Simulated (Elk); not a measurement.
## Hf: equation of state with PBE

The system is Hf.

```
Hf
1.0
     3.19670    0.00000    0.00000
    -1.59835    2.76842    0.00000
     0.00000    0.00000    5.05780
Hf
2
Cartesian
  1.5984 0.9228 3.7934
  0.0000 1.8456 1.2645
```

| Quantity | Value |
| --- | --- |
| Program | Elk 11.2.3 (patched build) |
| Task | equation of state |
| Functional | PBE |
| Potentials or basis | APW+lo with extra local orbitals |
| rgkmax | 8 |
| k mesh | 10 × 10 × 5 |
| Occupations | fermi-dirac, width 0.05 eV |
| Spin | no spin polarisation |
| Muffin-tin radii | Hf 2.78 bohr |
| gmaxvr | 16 |
| lmaxapw | 10 |
| lmaxo | 8 |
| nrmtscf | 1.5 |
| nxlo | 2 |
| lorbcnd | yes |
| nempty | 8 |
| epspot | 1e-06 |
| epsengy | 1e-05 |
| maxscl | 120 |
| tforce | yes |

```json
{
 "Equilibrium volume": "22.45 Å³/atom (rough: see the caveat)",
 "Bulk modulus at fixed shape and positions": "108 GPa (rough)"
}
```

Energy against volume, from the lowest point:
```
volume (Å³/atom)  energy (meV/atom)
          21.037              32.77
          21.485              15.01
          21.933               3.81
          22.380               0.00
          22.828               2.21
          23.276               9.71
          23.723              22.40
```

All runs of the series together: 87 s on 4 threads of AMD EPYC 9R45 96-Core Processor (Zen 5), on a shared host.

Caveat: the basis is too light for moduli; the cell was scaled at fixed shape and fractional positions, which overstates the stiffness of a crystal with free parameters, most of all of layers and chains. Spin-orbit coupling is left out, which matters for the levels of Hf.
